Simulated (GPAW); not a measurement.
# MoP (P-6m2) in GPAW: further runs, part 2 of 3

GPAW 26.7.0.

**3. Fermi surface, vdW-DF-cx**

The input, run.py:

```python
import json
import numpy as np
from ase.dft.bandgap import bandgap
from ase.io import read, write
from gpaw import GPAW, PW

atoms = read('MoP.xyz')

calc = GPAW(mode=PW(510),
            xc={'name': 'vdW-DF-cx', 'backend': 'libvdwxc'},
            kpts={'size': (5, 5, 4), 'gamma': True},
            occupations={'name': 'fermi-dirac', 'width': 0.01},
            setups={'Mo': '6'},
            nbands=-11,
            convergence={'density': 1e-05, 'energy': 1e-05},
            maxiter=150,
            txt='gpaw.txt')
atoms.calc = calc
energy = atoms.get_potential_energy()
forces = atoms.get_forces()
calc.write('gs.gpw')
write('result.traj', atoms)
print(f'Energy: {energy:.6f} eV')
print('Forces (eV/A):')
print(forces.round(4))
print('Fermi level:', round(calc.get_fermi_level(), 4), 'eV')
print(f'Gap: {bandgap(calc)[0]:.4f} eV, direct: {bandgap(calc, direct=True)[0]:.4f} eV')

size = (8, 8, 6)
dense = calc.fixed_density(kpts={'size': size, 'gamma': True}, update_fermi_level=True,
                           convergence={'bands': 'CBM+2.0', 'eigenstates': 1e-7}, txt='dense.txt')
ef = dense.get_fermi_level()
index = np.round(dense.get_bz_k_points() * size).astype(int) % size
recip = 2 * np.pi * atoms.cell.reciprocal()
sheets = []
for s, e_kn in enumerate(dense.eigenvalues()):
    for n in range(e_kn.shape[1] - 2):
        if e_kn[:, n].min() < ef < e_kn[:, n].max():
            e = np.empty(size)
            e[tuple(index.T)] = e_kn[dense.get_bz_to_ibz_map(), n] - ef
            de = np.array([(np.roll(e, -1, c) - np.roll(e, 1, c)) * size[c] / 2 for c in range(3)])
            v = np.linalg.norm(np.einsum('vc,cxyz->vxyz', np.linalg.inv(recip), de), axis=0)
            w = np.exp(-(e / 0.1)**2) / (0.1 * np.pi**0.5)
            sheets.append({'spin': s, 'band': n, 'filled': (e < 0).mean(), 'dos': w.mean(), 'bottom': e.min(), 'top': e.max(),
                           'velocity': (w * v).sum() / w.sum() * 1.519267e5, 'slice': e[:, :, 0].round(3).tolist()})
            print(f'spin {s} band {n}: filled share {sheets[-1]["filled"]:.3f}, from {e.min():.3f} to {e.max():.3f} eV,',
                  f'{w.mean():.3f} states/eV, mean velocity {sheets[-1]["velocity"]:.3e} m/s')
print('Fermi level on the dense mesh:', round(ef, 4), 'eV,', len(sheets), 'sheets')
json.dump({'ef': ef, 'sheets': sheets}, open('fermi.json', 'w'))
```

The input, MoP.xyz:

```xyz
2
Lattice="3.2230000000 0.0000000000 0.0000000000 -1.6115000000 2.7911998764 0.0000000000 0.0000000000 0.0000000000 3.1910000000" Properties=species:S:1:pos:R:3 pbc="T T T"
Mo     0.0000000000      0.0000000000      0.0000000000
P     -0.0000000002      1.8607999177      1.5955000000
```

Potentials or basis: GPAW PAW data sets (gpaw-data 1.2.1), other valence, pw.

On the command line:

```sh
> OMP_NUM_THREADS=1 python run.py
```

gpaw.txt:

```text
__  _  _
 | _ |_)|_||  |
 |__||  | ||/\| - 26.7.0

Input parameters:
  mode=PW(ecut=510.0),
  convergence={'density': 1e-05, 'energy': 1e-05},
  kpts=MonkhorstPack(size=(5, 5, 4), gamma=True),
  maxiter=150,
  nbands=-11,
  occupations=Occupations(name='fermi-dirac', width=0.01),
  setups={'Mo': '6'},
  xc=XC(name='vdW-DF-cx', backend='libvdwxc')

Diagonalizing LCAO Hamiltonian
Converting LCAO to pw mode

         P

       Mo

Atoms  # Å, Bohr magnetons
|   | symbol |         x |        y |        z |    initial magnetic moments |
|---|--------|-----------|----------|----------|-----------------------------|
| 0 |     Mo |  0.000000 | 0.000000 | 0.000000 | ( 0.0000,  0.0000,  0.0000) |
| 1 |      P | -0.000000 | 1.860800 | 1.595500 | ( 0.0000,  0.0000,  0.0000) |

Unit cell  # Å
| periodic |         x |        y |        z |  lengths |     angles |
|----------|-----------|----------|----------|----------|------------|
|      yes |  3.223000 | 0.000000 | 0.000000 | 3.223000 |  90.000000 |
|      yes | -1.611500 | 2.791200 | 0.000000 | 3.223000 |  90.000000 |
|      yes |  0.000000 | 0.000000 | 3.191000 | 3.191000 | 120.000000 |

Number of symmetries: 12
Symmetry operations  # r_c * U_cc + t_c -> r_c
|    | kind |            matrix            |
|----|------|------------------------------|
|  0 |  σ   |  1, 1, 0,  0,-1, 0,  0, 0, 1 |
|  1 |  C2  |  1, 1, 0,  0,-1, 0,  0, 0,-1 |
|  2 |  E   |  1, 0, 0,  0, 1, 0,  0, 0, 1 |
|  3 |  σ   |  1, 0, 0,  0, 1, 0,  0, 0,-1 |
|  4 |  C3  |  0, 1, 0, -1,-1, 0,  0, 0, 1 |
|  5 |  S3  |  0, 1, 0, -1,-1, 0,  0, 0,-1 |
|  6 |  σ   |  0,-1, 0, -1, 0, 0,  0, 0, 1 |
|  7 |  C2  |  0,-1, 0, -1, 0, 0,  0, 0,-1 |
|  8 |  σ   | -1, 0, 0,  1, 1, 0,  0, 0, 1 |
|  9 |  C2  | -1, 0, 0,  1, 1, 0,  0, 0,-1 |
| 10 |  C3  | -1,-1, 0,  1, 0, 0,  0, 0, 1 |
| 11 |  S3  | -1,-1, 0,  1, 0, 0,  0, 0,-1 |

BZ-sampling:
  Number of BZ points: 100
  Number of IBZ points: 15

  Monkhorst-Pack size: [5, 5, 4]
  Monkhorst-Pack shift: [0.0, 0.0, 0.125]

K-points  # in reciprocal-cell coordinates
|     |                                coordinates |     weight |
|-----|--------------------------------------------|------------|
|   0 | (  0.00000000,   0.00000000,   0.00000000) | 0.01000000 |
|   1 | (  0.00000000,   0.00000000,   0.25000000) | 0.02000000 |
|   2 | (  0.00000000,   0.00000000,   0.50000000) | 0.01000000 |
|   3 | (  0.20000000,   0.00000000,   0.00000000) | 0.06000000 |
|   4 | (  0.20000000,   0.00000000,   0.25000000) | 0.12000000 |
|   5 | (  0.20000000,   0.00000000,   0.50000000) | 0.06000000 |
|   6 | (  0.40000000,  -0.20000000,   0.00000000) | 0.06000000 |
|   7 | (  0.40000000,  -0.20000000,   0.25000000) | 0.12000000 |
|   8 | (  0.40000000,  -0.20000000,   0.50000000) | 0.06000000 |
|   9 | (  0.40000000,   0.00000000,   0.00000000) | 0.06000000 |
| ... |                                            |            |
|  14 | (  0.40000000,   0.40000000,   0.50000000) | 0.06000000 |

Plane wave coefficients: 761
Cutoff: 510.0 eV

Spin-components: 1 (collinear spins)
Bands:           16
Projectors:      11
Spin-degeneracy: 2
Datatype:        complex128

Parallelization:
  kpt:    1
  domain: 1
  band:   1

Density:
  Valence electrons: 11.0
  Components: 1
  Grid points: [18 18 18]
  Charge: 0.0  # |e|

Potential:
  Grid points: [18 18 18]

species:
  Mo:
    name:    Molybdenum
    Z:       42.0
    valence: 6
    core:    36
    charge:  0.0  # [|e|]
    compensation charges:
      type: gauss
      rc: 0.42  # [Å]
      lmax: 2
    cutoffs:
      filter: 2.62  # [Å]
      core: 3.48  # [Å]
    projectors
    | kind |    occ | energy [eV] | rcut [Å] |
    |------|--------|-------------|----------|
    |   5s |  1.000 |      -4.084 |    1.482 |
    |   5p |  0.000 |      -1.044 |    1.482 |
    |   4d |  5.000 |      -3.754 |    1.323 |
    |    s |        |      23.128 |    1.482 |
    |    p |        |      26.167 |    1.482 |
    |    d |        |      23.458 |    1.323 |

    Using partial waves for Mo as LCAO basis

  P:
    name:    Phosphorus
    Z:       15.0
    valence: 5
    core:    10
    charge:  0.0  # [|e|]
    compensation charges:
      type: gauss
      rc: 0.30  # [Å]
      lmax: 2
    cutoffs:
      filter: 1.69  # [Å]
      core: 1.81  # [Å]
    projectors
    | kind |    occ | energy [eV] | rcut [Å] |
    |------|--------|-------------|----------|
    |   3s |  2.000 |     -13.968 |    0.953 |
    |   3p |  3.000 |      -5.506 |    0.953 |
    |    s |        |      13.244 |    0.953 |
    |    p |        |      21.705 |    0.953 |
    |    d |        |       0.000 |    0.953 |

    Using partial waves for P as LCAO basis

Reference energy: -119436.986301  # eV

eigensolver:
  PPCG
  Converge bands: occupied
  niter=2

density mixing:
  MSR1-Mixer
  Pratt-step length: 0.05
  Maximum mixing coefficient: 0.75
  Old densities: 10
  SVD Regularization: 0.005
  Good broyden scale: 1.0
  Trust region scale: 1.0
  Backstep threshold: 4.0
  History deletion threshold: 6.0
  Fourier metric: weight=20.0, sigma=0.015

occupation numbers:
  Fermi-Dirac:
    width: 0.0100  # eV

poisson solver:
  ecut: 4080.0  # eV

xc functional:
  name: vdW-DF-cx with libvdwxc
  Mode: serial
  Semilocal: GGA_X_LV_RPW86+LDA_C_PW with 2 nearest neighbor stencil
  Local blocksize: 36 x 36 x 36
  PAW datasets: PBE

convergence criteria:
- Maximum integral of absolute [dens]ity change: 1e-05 electrons / valence electron
- Maximum [total energy] change in last 3 cyles: 1e-05 eV / valence electron
- Maximum integral of absolute [eigenst]ate change: 4e-08 eV^2 / valence electron
maximum number of iterations: 150

SCF iterations
|iter     | |      energy | eigst |  dens |
|---------|-|-------------|-------|-------|
|iter:   1| |   27.395483 | +0.54 |       |
|iter:   2| |   27.659513 | -1.87 | -0.77 |
|iter:   3| |   28.392110 | -1.58 | -0.83 |
|iter:   4| |   28.405538 | -2.53 | -1.47 |
|iter:   5| |   28.405773 | -2.74 | -1.73 |
|iter:   6| |   28.405302 | -4.08 | -2.35 |
|iter:   7| |   28.405247 | -4.79 | -3.07 |
|iter:   8| |   28.405245c| -5.67 | -3.84 |
|iter:   9| |   28.405245c| -6.34 | -4.40 |
|iter:  10| |   28.405245c| -6.92 | -4.86 |
|iter:  11| |   28.405245c| -7.39 | -5.42c|
|iter:  12| |   28.405245c| -7.88c| -5.59c|

Converged in 12 steps
Energy contributions relative to reference atoms: (reference = -119436.986301)

Energy contributions:
  Kinetic:           5.670594
  Coulomb:          -8.779557
  Zero:              0.322785
  External:          0.000000
  Xc:               31.192147
  Entropy:          -0.001448
  Spinorbit:         0.000000
  ----------------------------
  Free energy:      28.404521
  Extrapolated:     28.405245

dipole moment: (-6.491682, -6.927329, -9.153293)  # |e|*Ang

Fermi level: 11.647
Eigenvalues  # (at kpt = [0.000, 0.000, 0.000])
| band index |      eig [eV] | occ [0-2] |
|------------|---------------|-----------|
|          0 |        -2.293 |     2.000 |
|          1 |         7.454 |     2.000 |
|          2 |         8.275 |     2.000 |
|          3 |         8.275 |     2.000 |
|          4 |        10.962 |     2.000 |
|          5 |        11.862 |     0.000 |
|          6 |        11.862 |     0.000 |
|          7 |        15.807 |     0.000 |
|          8 |        15.807 |     0.000 |
|          9 |        17.411 |     0.000 |
|         10 |        20.642 |     0.000 |
|         11 |        20.642 |     0.000 |
|         12 |        20.656 |     0.000 |
|        ... |               |           |
|         15 |        29.187 |     0.000 |

No gap
No difference between direct/indirect transitions

Forces  # eV/Ang
|       x |       y |       z |
|---------|---------|---------|
| 0.00000 | 0.00000 | 0.00000 |  # Mo   0
| 0.00000 | 0.00000 | 0.00000 |  # P    1

# Writing to gs.gpw (mode='')
```

Hardware: 1 thread of Arm Neoverse V2, shared host.

What came out:

| Property | Result |
| --- | --- |
| Free energy | 28.4045 eV |
| Band gap on the k mesh | none (metal or under the smearing width) |

Caveat: the k mesh is coarse (spacing up to 0.49 Å⁻¹), so the values aren't converged; the PAW data sets were made with another functional, which shifts forces and pressure a little.

[end of part 2 of 3]
